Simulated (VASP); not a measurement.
Runs of VASP 6.6.1 on SnAu (Yuanjiangite). Symmetry: P6_3/mmc, No. 194, hexagonal system. Conventional cell: a = 4.328 Å, b = 4.328 Å, c = 5.563 Å, α = 90.00°, β = 90.00°, γ = 120.00°. Sn (site symmetry -6m2) is surrounded by 6 Au at 2.86 Å. Au (site symmetry -3m) is surrounded by 2 Au at 2.78 Å and 6 Sn at 2.86 Å. 

```csv
task,level,potentials or basis,cell,cutoff (eV),pressure (GPa)
relaxation of cell and atoms,PBEsol,"VASP PAW PBE potentials, release 64 (Sn_d, Au)",relaxed,600,0.0
band structure,r2SCAN,"VASP PAW PBE potentials, release 64 (Sn_d, Au)",as given,520,1.9
band structure,LDA,"VASP PAW LDA potentials, release 64 (Sn_d, Au)",as given,520,-2.3
band structure,PBE,"VASP PAW PBE potentials, release 64 (Sn_d, Au)",as given,520,(a)
```

Alike in all rows: no spin polarisation; k mesh 12 × 12 × 7; smearing methfessel-paxton 0.1 eV.

Task: Estimate the missing entries.

Result: (a) 4.8.

Caveats: the PAW data sets were made with another functional, which shifts forces and pressure a little (some runs); the relaxation stopped at its first step, so nothing moved (some runs).

Wall times with 4 atoms in the input: PBEsol cell relaxation, 44 s; LDA band structure, 52 s; PBE band structure, 63 s; r2SCAN band structure, 3.9 min. They ran on 4 MPI ranks of Intel Xeon 6975P-C (Granite Rapids). Each time covers all that its run computed. The hosts were shared with other jobs, which can slow a run.
